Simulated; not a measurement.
Method: DFT PBE, scalar-relativistic, plane waves, PAW.

Cutoff 420 eV; k points 6×6×6 on the computed 6-atom cell (Γ-centred); Gaussian smearing, width 0.02 eV; no spin polarisation.

```xyz
6
Lattice="0.0000 3.6116 3.6116 3.6116 0.0000 3.6116 3.6116 3.6116 0.0000" Properties=species:S:1:pos:R:3 pbc="T T T"
Sr    3.6116    3.6116    3.6116
S     0.0000    0.0000    0.0000
O     6.3640    6.3640    6.3640
O     6.3640    4.8457    4.4707
O     4.4707    6.3640    4.4707
O     4.4707    4.4707    6.3640
```

Question: Is this geometry at equilibrium? Which atom feels the largest force?

Answer: It isn't. Atom 4 (O) feels (2.16, -4.53, -2.16) eV/Å, 5.468 eV/Å in size.

Question: Give all forces and the stress.

Answer:
```tsv
atom	Fx	Fy	Fz
Sr1	0.005	-0.128	-0.005
S2	-1.022	3.902	1.022
O3	-0.543	0.576	1.048
O4	2.162	-4.534	-2.162
O5	-1.048	0.576	0.543
O6	0.445	-0.392	-0.445
```
Stress (GPa, compression positive):
```
-0.37  4.53  0.81
 4.53 -8.99 -4.53
 0.81 -4.53 -0.37
```

Run time: the PBE single point behind this (6 atoms in its input) took 13 s on one thread (processor not recorded). The program was a development build.
